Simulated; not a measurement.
# CuCl2: the effect of functional

The system is CuCl2.

```
Cu Cl
1.0
    -2.26979    2.26979    6.90533
     2.26979   -2.26979    6.90533
     2.26979    2.26979   -6.90533
Cu Cl
1 2
Direct
  0.00000 0.00000 0.00000
  0.00000 0.50000 0.50000
  0.50000 0.00000 0.50000
```

Measurements of this composition are mostly on another form, of space group No. 12.

The cell isn't the ideal one: volume scaled by 1.02.

Alike in all runs:

| Item | Value |
| --- | --- |
| Program | unnamed code |
| Task | single point |
| Potentials or basis | built-in PAW |
| k mesh | 8 × 8 × 8 |
| Occupations | fermi-dirac, width 0.05 eV |
| Spin | no spin polarisation |

| functional | cutoff | pressure (GPa) |
| --- | --- | --- |
| LDA | 420 eV (not typed: the program's choice for these potentials) | -2.2 |
| PBEsol | 420 eV (not typed: the program's choice for these potentials) | ? |
| r2SCAN | 500 eV (not typed: the program's choice for these potentials) | -0.7 |

Q: What does the run with functional PBEsol give?

A: Pressure -1.3 GPa.

Caveats: an odd number of electrons without spin polarisation forces a metal; a magnetic or distorted state may lie lower; the run has no spin polarisation; the PAW data sets come from PBE, with cores solved anew for the run's functional, which leaves a small shift of forces and pressure.

Runs at the PBE level aren't shown here.

Wall times with 3 atoms in the input: LDA single point, 9.2 s; PBEsol single point, 12 s; r2SCAN single point, 28 s. They ran on one thread of Intel Xeon at 2.3 GHz. Launch command: `dft run input.yaml --threads 1 --pin off --max-ram 3584MiB --backend cpu --events-out ev --progress --plain --runs-dir out`. This isn't a like-for-like benchmark. The hosts were shared with other jobs. The program was a development build.
